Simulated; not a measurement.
Energy landscape near a SrMg$_{3}$ structure

Method: DFT PBEsol, scalar-relativistic, plane waves, PAW.

Settings: cutoff 420 eV, Γ-centred mesh 8×8×8 on the computed 4-atom cell, Gaussian smearing of 0.10 eV; no spin polarisation.

Reference cell:

```xyz
4
Lattice="4.9425 0.0000 0.0000 0.0000 4.9425 0.0000 0.0000 0.0000 4.9425" Properties=species:S:1:pos:R:3 pbc="T T T"
Sr    0.0000    0.0000    0.0000
Mg    2.4713    2.4713    0.0000
Mg    2.4713    0.0000    2.4713
Mg    0.0000    2.4713    2.4713
```

Each variant moves atoms of this cell by the vectors given, if any (Å), and then applies a symmetric strain (tensor components, Cartesian axes). The reference cell isn't relaxed at this level. Energies are per atom at zero smearing, counted from the lowest variant. Pressure is positive in compression.

1. strain (xx yy zz yz xz xy, %) 1.82 1.82 1.82 0.00 0.00 0.00
2. strain (xx yy zz yz xz xy, %) 1.72 1.72 1.72 0.00 0.00 0.00
3. no strain; moves: Mg2 (0.375, 0.000, 0.000)
4. strain (xx yy zz yz xz xy, %) 2.63 2.63 2.63 0.00 0.00 0.00
5. strain (xx yy zz yz xz xy, %) 2.31 2.31 2.31 0.00 0.00 0.00

Task: Order the variants by energy, lowest first.

Result: 2 (0.0 meV/atom), 1 (1.1 meV/atom), 5 (6.8 meV/atom), 4 (10.9 meV/atom), 3 (24.9 meV/atom).

Task: Order them by pressure, highest first.

Result: 3 (-0.22 GPa), 2 (-1.77 GPa), 1 (-1.83 GPa), 5 (-2.09 GPa), 4 (-2.25 GPa).

Run times: 5 timed runs behind this (PBEsol single point; inputs of 4 atoms) needed 5 to 28 s of wall time each (median 5.3 s), on one thread (processor not recorded). Launch command: `dft run input.yaml --threads 1 --pin off --max-ram 1331MiB --backend cpu --events-out ev --progress --plain --runs-dir out`. The program was a development build.
